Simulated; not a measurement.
# GaP (F-43m): settings compared

The runs below take GaP through band structure, with PBEsol, RPBE, revPBE.

All numbers are computed with an electronic-structure code; they aren't measurements. Logs are shortened: lines on timing, memory, paths and dates and some standing lists are left out, and cuts for length are marked.

**Experimental background.**

“Stacking defects in GaP nanowires: Electronic structure and optical properties”, 2018, arxiv:1810.01194 quotes, for a bulk crystal of GaP at 10 K: band gap 2.34 eV (indirect).

The runs below are set against these values where they give the same quantity.

## Step 1: The structure

The structure is cubic, space group F-43m (No. 216). Conventional cell: a = 5.451 Å, b = 5.451 Å, c = 5.451 Å, α = 90.00°, β = 90.00°, γ = 90.00°. Ga (site symmetry -43m) has 4 P at 2.36 Å as nearest neighbours. Around P (site symmetry -43m) lie 4 Ga at 2.36 Å.

## Step 2: Band structure, PBEsol, spin-orbit coupling, no magnetisation

File input.yaml:

```yaml
crystal:
  lattice:
    - [0.0, 2.72525, 2.72525]
    - [2.72525, 0.0, 2.72525]
    - [2.72525, 2.72525, 0.0]
  atoms:
    - { symbol: Ga, position: [0.0, 0.0, 0.0] }
    - { symbol: P, position: [0.75, 0.75, 0.75] }
hamiltonian:
  xc: pbesol
  pseudopotentials: { kind: paw_fr }
magnetization:
  noncollinear: true
  spin_orbit: true
kpoints:
  mp_grid: { grid: [6, 6, 6] }
  band_path:
    path:
      - [[0.0, 0.0, 0.0], [0.5, 0.0, 0.5], [0.5, 0.25, 0.75], [0.375, 0.375, 0.75], [0.0, 0.0, 0.0], [0.5, 0.5, 0.5], [0.625, 0.25, 0.625], [0.5, 0.25, 0.75], [0.5, 0.5, 0.5], [0.375, 0.375, 0.75]]
      - [[0.625, 0.25, 0.625], [0.5, 0.0, 0.5]]
    npoints: 14
scf:
  occupations: { method: fermi_dirac, width: 0.05 }
  n_extra_bands: 6
output:
  forces: true
  stress: true
  eigenvalues: true
  fatbands: true
```

Potentials or basis: built-in PAW.

Launch:

```console
dft run input.yaml --threads 2 --pin off --max-ram 5632MiB --backend cpu --events-out ev --progress --plain --runs-dir out
```

The log of the run:

```text
Warning: RAYON_NUM_THREADS=2 ignored (pool sized by the plan → 2); use --threads N
scf.n_extra_bands = 6 over 18 filled bands (N_el = 18.0): the run solves 24 bands
Engine: dft, x86_64-unknown-linux-gnu
Pseudopotentials: kind: paw_fr
Pseudopotential: Ga, paw_fr, valence charge 13, recommended cutoff 420 eV (normal), Ga.paw#standard-fr
Pseudopotential: P, paw_fr, valence charge 5, recommended cutoff 420 eV (normal), P.paw#standard-fr
Functional definition: PBEsol
  exchange = pbesol_x
  correlation = pbesol_c
non-collinear run that drives no moment, with spin-orbit: no starting moment large enough to seed its density (crystal.atoms[].spin), no starting occupations that ask for one, no magnetisation constraint and no magnetic field, so the semilocal B_xc is pinned to zero
Crystal: 2 atoms, lattice volume = 40.481 Å³
Basis set: ecut = 420 eV, 749 PW (Γ), exchange–correlation on 54×54×54 points (8 copies of the dense FFT grid, shifted against one another)
Bands: 24, of which v1, the nominal top of the filled ones, is band 18 counted from 1 (17 counted from 0)
Symmetry: 24 space group operations + 24 with time reversal
Magnetic group: BNS 216.75 (UNI 1577), of the structure as read, at distance tolerance 3.4e-5 Å
k-points: 16 of 216 (time reversal used)
Projection manifold: j_resolved (fully-relativistic pseudo-atomic orbitals)
Non-local potential: Ga, projectors of the file, l = 0: 2, l = 1: 4, l = 2: 6, l = 3: 2
Non-local potential: P, projectors of the file, l = 0: 2, l = 1: 4, l = 2: 4
PAW form: soft (Blöchl's): semilocal exchange-correlation on the pseudo side does not see the compensation charge
PAW frozen core: Ga, regenerated for the run's functional, and the local potential with it (the file was generated under x = pbe(κ = 0.804, μ = 0.2195149727645171), c = pbe(β = 0.06672455060314922))
PAW frozen core: P, regenerated for the run's functional, and the local potential with it (the file was generated under x = pbe(κ = 0.804, μ = 0.2195149727645171), c = pbe(β = 0.06672455060314922))
PAW one-centre angular grid: Ga, 590 points (default); XC on 64 Gauss nodes
PAW one-centre angular grid: P, 110 points (default); XC on 64 Gauss nodes
Initial density: superposition of atomic densities (chi_scale 0.1, normalization cell, long waves kept (reshape's long-wave potential 0.00 eV rms))
Initial wavefunctions: pseudopotential atomic-orbital guess
Functional: x = pbesol(κ = 0.804, μ = 0.12345679012345678), c = pbesol(β = 0.046)
SCF iter   1: F=—  HF=-4484.286866 eV  |F-HF|=—  |Δ(HF+E_count)|=         —  Δρ=4.12e-2  dr2=6.08e-1  dr2_m=0.00e0 (ungated)  ethr=3.10e-3  |M|=0.00e0 ∫|m|=0.00e0 μB  |m|>n=0.0e0 m-floor=0.0e0 τ_xc=0.0e0  β_m=0.30  ⟨swp⟩=7.7  Hψ=2306  notcnv=0
preconditioner: auto → none  [insulator: Δε(μ)=1.831 eV  Ē_g=14.564 eV  σ=0.050 eV  W_gap=1.00  n_scr=14 (ndim 8)  ℏωp=24.8 eV  f_vac=0.000  D(μ)=0.00/eV (n_scr^D=0)  ε∞_Penn≈3.9]
SCF iter   2: F=—  HF=-4484.162106 eV  |F-HF|=—  |Δ(HF+E_count)|=   1.25e-1  Δρ=2.66e-2  dr2=1.99e-1  dr2_m=0.00e0 (ungated)  ethr=3.10e-3  |M|=0.00e0 ∫|m|=0.00e0 μB  |m|>n=0.0e0 m-floor=0.0e0 τ_xc=0.0e0  β_m=0.48  ⟨swp⟩=2.0  Hψ=593  notcnv=0  defer=20
SCF iter   3: F=—  HF=-4484.120219 eV  |F-HF|=—  |Δ(HF+E_count)|=   4.19e-2  Δρ=6.15e-3  dr2=8.43e-3  dr2_m=0.00e0 (ungated)  ethr=1.10e-3  |M|=0.00e0 ∫|m|=0.00e0 μB  |m|>n=0.0e0 m-floor=0.0e0 τ_xc=0.0e0  β_m=0.54  ⟨swp⟩=2.3  Hψ=506  notcnv=0  defer=20
SCF iter   4: F=—  HF=-4484.119075 eV  |F-HF|=—  |Δ(HF+E_count)|=   1.14e-3  Δρ=1.34e-3  dr2=2.38e-4  dr2_m=0.00e0 (ungated)  ethr=4.68e-5  |M|=0.00e0 ∫|m|=0.00e0 μB  |m|>n=0.0e0 m-floor=0.0e0 τ_xc=0.0e0  β_m=0.51  ⟨swp⟩=2.9  Hψ=736  notcnv=0  defer=20
SCF iter   5: F=—  HF=-4484.119022 eV  |F-HF|=—  |Δ(HF+E_count)|=   5.37e-5  Δρ=3.49e-4  dr2=2.26e-5  dr2_m=0.00e0 (ungated)  ethr=1.32e-6  |M|=0.00e0 ∫|m|=0.00e0 μB  |m|>n=0.0e0 m-floor=0.0e0 τ_xc=0.0e0  β_m=0.61  ⟨swp⟩=2.1  Hψ=560  notcnv=0  defer=20
SCF iter   6: F=—  HF=-4484.119030 eV  |F-HF|=—  |Δ(HF+E_count)|=   7.97e-6  Δρ=8.20e-5  dr2=1.32e-6  dr2_m=0.00e0 (ungated)  ethr=1.26e-7  |M|=0.00e0 ∫|m|=0.00e0 μB  |m|>n=0.0e0 m-floor=0.0e0 τ_xc=0.0e0  β_m=0.76  ⟨swp⟩=3.0  Hψ=704  notcnv=0  defer=20
SCF iter   7: F=-4484.119030 eV  HF=-4484.119030 eV  |F-HF|=3.87e-8  |Δ(HF+E_count)|=   3.09e-7  Δρ=7.94e-6  dr2=4.00e-8  dr2_m=0.00e0 (ungated)  ethr=5.56e-10  |M|=0.00e0 ∫|m|=0.00e0 μB  |m|>n=0.0e0 m-floor=0.0e0 τ_xc=0.0e0  ⟨swp⟩=9.8  Hψ=1973  notcnv=0
SCF 1 converged in 7 iterations: F = -4484.119030 eV  dr2 = 4.00e-8
NSCF: frozen V_eff on 142 k-points
SCF converged after 7 iterations
Magnetization: |M| = 0.0000 μB,  M = (+0.0000, +0.0000, +0.0000) μB
Absolute magnetization: 0.0000 μB (∫|m|)
  site 0: m = (+0.0000, +0.0000, +0.0000) μB, |m| = 0.0000 μB  (R = 0.97 Å)
  site 1: m = (+0.0000, +0.0000, +0.0000) μB, |m| = 0.0000 μB  (R = 0.97 Å)
Free energy (F): -4484.119030 eV
Harris-Foulkes:  -4484.119030 eV  (|F-HF|=3.87e-8)
Internal energy: -4484.119030 eV  (E = F + TS)
E sigma→0 (E₀):  -4484.119030 eV
Entropy (-TS):   -0.000000 eV (-0.000 meV/atom)
Fermi energy:    7.752120 eV
--- Per-component energies (eV) ---
  E_band       = -60.256639
  E_kinetic    = 186.164412
  E_local      = -2201.802566  (includes V_loc(G=0)·N_el)
  E_nonlocal   = 460.258665
  E_hartree    = 1016.643357
  E_xc         = -129.654528
  E_vxc        = -118.989809  (∫ρ·V_xc dr)
  E_paw        = -2503.995375  (= ΣΔE_a)
  E_vpaw       = -419.179886  (= ΣTr[D̂ρ^β])
  E_aug_tail   = -0.000107  (compensation charges beyond the density's cutoff)
  E_ewald      = -1312.644944
  E_core_change = 0.912056  (= ΣΔE_core)
  E_smearing   = -0.000000  (= −TS)
  E_closure    = -0.000000  (closes the sum)
  Σ components = -4484.119030   (vs F -4484.119030, Δ=0.00e0)
--- Forces (eV/Å), atoms counted from 1 ---
  atom   1  Ga    -0.00000000     0.00000000     0.00000000
  atom   2  P      0.00000000    -0.00000000     0.00000000
  max |Σ_I F_I| component: 4.16e-17 eV/Å
--- Stress (GPa, compression-positive) ---
       -0.544858       0.000000      -0.000000
        0.000000      -0.544858       0.000000
       -0.000000       0.000000      -0.544858
  P = ⅓ Tr σ = -0.5449 GPa (-5.449 kbar)
--- Band table (eV; the first three rows and the last of 16) ---
  k-point 0: bands = ["-7.7966", "-7.7966", "-7.7966", "-7.7966", "-7.3781", "-7.3781", "-7.3112", "-7.3112", "-7.3112", "-7.3112", "-5.5197", "-5.5197", "6.9441", "6.9441", "7.0296", "7.0296", "7.0296", "7.0296", "8.7440", "8.7440", "10.7017", "10.7017", "10.8698", "10.8698"]
  k-point 1: bands = ["-7.8015", "-7.8015", "-7.7975", "-7.7917", "-7.3806", "-7.3806", "-7.3192", "-7.3192", "-7.3084", "-7.3018", "-5.1616", "-5.1616", "4.5833", "4.5833", "6.5930", "6.5930", "6.6533", "6.6575", "9.3348", "9.3348", "11.3116", "11.3116", "11.4183", "11.4203"]
  k-point 2: bands = ["-7.8126", "-7.8126", "-7.7940", "-7.7882", "-7.3811", "-7.3811", "-7.3324", "-7.3324", "-7.2953", "-7.2888", "-4.2067", "-4.2067", "1.7461", "1.7461", "6.0495", "6.0495", "6.1161", "6.1197", "8.8088", "8.8088", "11.6974", "11.6974", "11.7733", "11.7754"]
  k-point 15: bands = ["-7.8582", "-7.8151", "-7.7699", "-7.7617", "-7.4308", "-7.3501", "-7.3172", "-7.3087", "-7.3003", "-7.2858", "-2.4519", "-2.4487", "0.3415", "0.3508", "3.5661", "3.5831", "3.6642", "3.7089", "10.3481", "10.3751", "10.5608", "10.5742", "14.4246", "14.4607"]
```

fatbands.tsv:

```text
# ik	k_distance	band	e_minus_ef	ga0_l0_4S_j1half	ga0_l1_4P_j1half	ga0_l1_4P_j3half	ga0_l2_3D_j3half	ga0_l2_3D_j5half	p1_l0_3S_j1half	p1_l1_3P_j1half	p1_l1_3P_j3half
# fermi_ev = 7.752120
# lock_threshold_ev = 1e-12
# [0, 0, 0] at k_distance = 0.000000
# [0.5, 0, 0.5] at k_distance = 1.152772
# [0.5, 0.25, 0.75] at k_distance = 1.729158
# [0.375, 0.375, 0.75] at k_distance = 2.136725
# [0, 0, 0] at k_distance = 3.359425
# [0.5, 0.5, 0.5] at k_distance = 4.357755
# [0.625, 0.25, 0.625] at k_distance = 5.063681
# [0.5, 0.25, 0.75] at k_distance = 5.471247
# [0.5, 0.5, 0.5] at k_distance = 6.286380
# [0.375, 0.375, 0.75] at k_distance = 6.992306
# [0.625, 0.25, 0.625] at k_distance = 6.992306
# [0.5, 0, 0.5] at k_distance = 7.399873
# jumps = 127
# n_points = 142
0	0.000000	0	-15.548753	0.000000	0.000000	0.000079	0.980999	0.009354	0.000000	0.000000	0.009359
0	0.000000	1	-15.548753	0.000000	0.000000	0.000079	0.980999	0.009354	0.000000	0.000000	0.009359
0	0.000000	2	-15.548753	0.000000	0.000000	0.000079	0.980999	0.009354	0.000000	0.000000	0.009359
0	0.000000	3	-15.548753	0.000000	0.000000	0.000079	0.980999	0.009354	0.000000	0.000000	0.009359
0	0.000000	4	-15.130239	0.000000	0.000135	0.000000	0.000000	0.985142	0.000000	0.014544	0.000000
0	0.000000	5	-15.130239	0.000000	0.000135	0.000000	0.000000	0.985142	0.000000	0.014544	0.000000
[... 2051 lines left out ...]
85	5.092793	17	-3.044449	0.000349	0.089974	0.225336	0.001281	0.003334	0.000138	0.245149	0.431049
85	5.092793	18	1.335610	0.142180	0.146517	0.207071	0.001354	0.001842	0.128240	0.040657	0.169905
85	5.092793	19	1.342146	0.141317	0.089045	0.267989	0.001062	0.002126	0.129261	0.099590
```

Wall time 23 s (2 threads of Intel Xeon at 2.50GHz (Skylake/Cascade Lake), shared host); peak memory 0.45 GiB.

What came out:

| Item | Value |
| --- | --- |
| Free energy | -4484.1190 eV |
| Pressure | -0.5 GPa |
| Band gap on the k mesh | 1.48 eV, indirect (least direct gap 1.71 eV) |
| Band gap along the path | 1.43 eV, indirect (least direct gap 1.71 eV) |

Levels at the corners of the path, in eV from the valence-band top:
| point | band 16 | band 17 | band 18 | band 19 | band 20 | band 21 |
| --- | --- | --- | --- | --- | --- | --- |
| Γ | 0.00 | 0.00 | 0.00 | 1.71 | 1.71 | 3.67 |
| X | -2.75 | -2.73 | -2.73 | 1.48 | 1.48 | 1.68 |
| W | -3.65 | -3.53 | -3.48 | 4.56 | 4.57 | 4.78 |
| K | -4.02 | -2.31 | -2.31 | 2.03 | 2.04 | 4.68 |
| Γ | 0.00 | 0.00 | 0.00 | 1.71 | 1.71 | 3.67 |
| L | -1.19 | -1.12 | -1.12 | 1.55 | 1.55 | 4.57 |
| U | -4.02 | -2.31 | -2.31 | 2.03 | 2.04 | 4.68 |
| W | -3.65 | -3.53 | -3.48 | 4.56 | 4.57 | 4.78 |
| L | -1.19 | -1.12 | -1.12 | 1.55 | 1.55 | 4.57 |
| K | -4.02 | -2.31 | -2.31 | 2.03 | 2.04 | 4.68 |
| U | -4.02 | -2.31 | -2.31 | 2.03 | 2.04 | 4.68 |
| X | -2.75 | -2.73 | -2.73 | 1.48 | 1.48 | 1.68 |

Caveat: the PAW data sets come from PBE, with cores solved anew for the run's functional, which leaves a small shift of forces and pressure.

[end of part 1 of 2]
